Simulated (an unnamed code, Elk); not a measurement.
## Where the states of EuS lie

Space group Fm-3m (No. 225). a = 5.957 Å, b = 5.957 Å, c = 5.957 Å, α = 90.00°, β = 90.00°, γ = 90.00°
| atom | site | symmetry | x | y | z |
| --- | --- | --- | --- | --- | --- |
| Eu | 4a | m-3m | 0.0000 | 0.0000 | 0.0000 |
| S | 4b | m-3m | 0.5000 | 0.0000 | 0.0000 |

The runs use the primitive cell with vectors (0.000, 2.978, 2.978), (2.978, 0.000, 2.978), (2.978, 2.978, 0.000) Å, to which the k mesh refers.

The cell is COD entry 1010394, as deposited and not checked against the literature; nothing was relaxed. It is an old determination, and later ones may differ.

Where the f shell is localised, expect the real compound to differ from this run without U.

Runs of this kind can end on a higher state of the open shell or of the magnetic order, so this needn't be the ground state of the method.

Spin–orbit coupling is left out, though it moves levels of the heavy atoms by tenths of an eV or more.

Method: DFT, PBE, all-electron APW+lo, Dirac cores, scalar-relativistic bands (Elk 11.2.3 with local patches).

Sampling and basis: a Γ-centred 10×10×10 k mesh, Fermi–Dirac smearing of 0.0544 eV, R·Kmax = 8 on the mean sphere radius, lmax = 10, spin-polarised from start moments Eu1 up, ending with a cell moment of 7.00 μB; Elk's stock basis has no local orbital for empty d or f shells, so empty levels can lie too high; the unnamed code's LAPW agrees with Elk's plain run of this crystal in finding no gap and within 0.2 μB a magnetic atom in the moment (where the two part, Elk's levels and gaps are left out).

States per eV and cell, averaged over 0.4 eV, from -12.8 to 6.6 eV, with energies (bin centres) from the Fermi level; empty bins are left out. The partial columns, the largest 4 alone, are parts inside the muffin-tin spheres by angular momentum, or the part between the spheres (interstitial), summed over atoms of an element and both spins.

```json
{"E (eV)": "-12.7", "spin-up": "1.61", "spin-down": "1.51", "Eu f": "0.01", "interstitial": "0.65", "Eu d": "0.03", "S p": "0.00"}
{"E (eV)": "-12.4", "spin-up": "0.61", "spin-down": "0.79", "Eu f": "0.00", "interstitial": "0.28", "Eu d": "0.01", "S p": "0.00"}
{"E (eV)": "-5.4", "spin-up": "0.01", "spin-down": "0.00", "Eu f": "0.00", "interstitial": "0.00", "Eu d": "0.00", "S p": "0.00"}
{"E (eV)": "-5.0", "spin-up": "0.21", "spin-down": "0.04", "Eu f": "0.00", "interstitial": "0.12", "Eu d": "0.01", "S p": "0.10"}
{"E (eV)": "-4.7", "spin-up": "0.82", "spin-down": "0.44", "Eu f": "0.01", "interstitial": "0.60", "Eu d": "0.05", "S p": "0.52"}
{"E (eV)": "-4.3", "spin-up": "0.99", "spin-down": "1.02", "Eu f": "0.01", "interstitial": "0.92", "Eu d": "0.07", "S p": "0.88"}
{"E (eV)": "-3.9", "spin-up": "1.11", "spin-down": "0.84", "Eu f": "0.01", "interstitial": "0.82", "Eu d": "0.10", "S p": "0.92"}
{"E (eV)": "-3.5", "spin-up": "2.68", "spin-down": "2.20", "Eu f": "0.06", "interstitial": "1.87", "Eu d": "0.32", "S p": "2.49"}
{"E (eV)": "-3.1", "spin-up": "1.61", "spin-down": "2.41", "Eu f": "0.08", "interstitial": "1.48", "Eu d": "0.20", "S p": "2.14"}
{"E (eV)": "-2.7", "spin-up": "0.35", "spin-down": "0.78", "Eu f": "0.04", "interstitial": "0.39", "Eu d": "0.03", "S p": "0.63"}
{"E (eV)": "-2.3", "spin-up": "0.01", "spin-down": "0.05", "Eu f": "0.00", "interstitial": "0.02", "Eu d": "0.00", "S p": "0.04"}
{"E (eV)": "-0.8", "spin-up": "2.22", "spin-down": "0.00", "Eu f": "2.07", "interstitial": "0.11", "Eu d": "0.03", "S p": "0.00"}
{"E (eV)": "-0.4", "spin-up": "11.93", "spin-down": "0.00", "Eu f": "11.42", "interstitial": "0.36", "Eu d": "0.09", "S p": "0.04"}
{"E (eV)": "0.0", "spin-up": "4.10", "spin-down": "0.01", "Eu f": "3.93", "interstitial": "0.10", "Eu d": "0.03", "S p": "0.03"}
{"E (eV)": "0.4", "spin-up": "0.21", "spin-down": "0.08", "Eu f": "0.07", "interstitial": "0.13", "Eu d": "0.07", "S p": "0.01"}
{"E (eV)": "0.7", "spin-up": "0.31", "spin-down": "0.19", "Eu f": "0.06", "interstitial": "0.25", "Eu d": "0.15", "S p": "0.02"}
{"E (eV)": "1.1", "spin-up": "0.47", "spin-down": "0.28", "Eu f": "0.06", "interstitial": "0.38", "Eu d": "0.24", "S p": "0.04"}
{"E (eV)": "1.5", "spin-up": "0.64", "spin-down": "0.43", "Eu f": "0.07", "interstitial": "0.54", "Eu d": "0.34", "S p": "0.06"}
{"E (eV)": "1.9", "spin-up": "0.74", "spin-down": "0.64", "Eu f": "0.09", "interstitial": "0.70", "Eu d": "0.43", "S p": "0.08"}
{"E (eV)": "2.3", "spin-up": "0.71", "spin-down": "0.72", "Eu f": "0.10", "interstitial": "0.71", "Eu d": "0.43", "S p": "0.07"}
{"E (eV)": "2.7", "spin-up": "0.90", "spin-down": "0.64", "Eu f": "0.10", "interstitial": "0.71", "Eu d": "0.51", "S p": "0.07"}
{"E (eV)": "3.1", "spin-up": "1.33", "spin-down": "0.86", "Eu f": "0.19", "interstitial": "0.90", "Eu d": "0.78", "S p": "0.12"}
{"E (eV)": "3.4", "spin-up": "1.62", "spin-down": "1.68", "Eu f": "0.60", "interstitial": "1.19", "Eu d": "1.10", "S p": "0.18"}
{"E (eV)": "3.8", "spin-up": "1.83", "spin-down": "3.48", "Eu f": "2.33", "interstitial": "1.26", "Eu d": "1.27", "S p": "0.17"}
{"E (eV)": "4.2", "spin-up": "1.72", "spin-down": "8.56", "Eu f": "7.54", "interstitial": "1.10", "Eu d": "1.23", "S p": "0.15"}
{"E (eV)": "4.6", "spin-up": "1.38", "spin-down": "6.55", "Eu f": "5.19", "interstitial": "0.97", "Eu d": "1.34", "S p": "0.18"}
{"E (eV)": "5.0", "spin-up": "0.87", "spin-down": "2.74", "Eu f": "1.08", "interstitial": "0.88", "Eu d": "1.25", "S p": "0.15"}
{"E (eV)": "5.4", "spin-up": "0.63", "spin-down": "1.88", "Eu f": "0.33", "interstitial": "0.76", "Eu d": "1.07", "S p": "0.13"}
{"E (eV)": "5.8", "spin-up": "0.51", "spin-down": "1.42", "Eu f": "0.13", "interstitial": "0.60", "Eu d": "0.89", "S p": "0.11"}
{"E (eV)": "6.1", "spin-up": "0.69", "spin-down": "1.06", "Eu f": "0.07", "interstitial": "0.59", "Eu d": "0.73", "S p": "0.14"}
{"E (eV)": "6.5", "spin-up": "0.73", "spin-down": "0.68", "Eu f": "0.05", "interstitial": "0.49", "Eu d": "0.53", "S p": "0.16"}
```

Question: Which of the resolved shells contributes most within 0.3 eV of the Fermi level?

Answer: Eu f, with 94 % of all states there; Eu d follows with 1 %.

Question: Where is the centre of the filled Eu f states between -15 eV and the top of the filled states?

Answer: -0.43 eV from the Fermi level.

Wall-clock with 2 atoms in the input: unnamed code, 84 s, on one thread (processor not recorded). The unnamed code was a development build.
